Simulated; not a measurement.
A plane-wave DFT run (scalar-relativistic PAW potentials unless the input names others): input and command.

```yaml
crystal:
  lattice:
    - [2.8843249483, 0.0, 0.0]
    - [-1.4421624742, 2.497898678, 0.00936712]
    - [0.0, 0.0350128292, 9.33675446]
  atoms:
    - { symbol: Al, position: [0.0, 0.0, 0.14999233] }
    - { symbol: Al, position: [0.0, 0.0, 0.85000767] }
    - { symbol: O, position: [0.3333333333, 0.6666666667, 0.22231692] }
    - { symbol: O, position: [0.6666666667, 0.3333333333, 0.0] }
    - { symbol: O, position: [0.3333333333, 0.6666666667, 0.77768308] }
basis:
  ecutwfc: 420
kpoints:
  mp_grid: { grid: [12, 12, 4] }
hamiltonian:
  xc: lda+u
  dispersion: d3bj
scf:
  occupations: { method: gaussian, width: 0.05 }
  max_iter: 80
output:
  forces: true
  eigenvalues: true
  stress: true
```

```bash
dft run input.yaml --threads 1 --pin off --max-ram 2560MiB --backend cpu --events-out ev --progress --plain --runs-dir out
```

Q: What will the program do with this input?

A: The program refuses it, because of an unknown functional (hamiltonian.xc: "pbe" → "lda+u"). With the sound run's settings it is accepted.

Abridged log:
```
Error: YAML parse error: error: line 17 column 7: hamiltonian.xc: unknown variant `lda+u`, expected one of `lda`, `lda-pw`, `pw92`, `pbe`, `pbesol`, `rpbe`, `revpbe`, `blyp`, `pbe0`, `revpbe0`, `b3lyp`, `b3lyp5`, `hse06`, `wpbeh`, `hiss`, `lc_wpbe`, `cam_b3lyp`, `hf`, `r2scan`, `r2scanh`, `r2scan0`, `r2scan50`
  --> <input>:17:7
   |
15 |   mp_grid: { grid: [12, 12, 4] }
16 | hamiltonian:
17 |   xc: lda+u
   |       ^ hamiltonian.xc: unknown variant `lda+u`, expected one of `lda`, `lda-pw`, `pw92`, `pbe`, `pbesol`, `rpbe`, `revpbe`, `blyp`, `pbe0`, `revpbe0`, `b3lyp`, `b3lyp5`, `hse06`, `wpbeh`, `hiss`, `lc_wpbe`, `cam_b3lyp`, `hf`, `r2scan`, `r2scanh`, `r2scan0`, `r2scan50`
18 |   dispersion: d3bj
19 | scf:
   |
```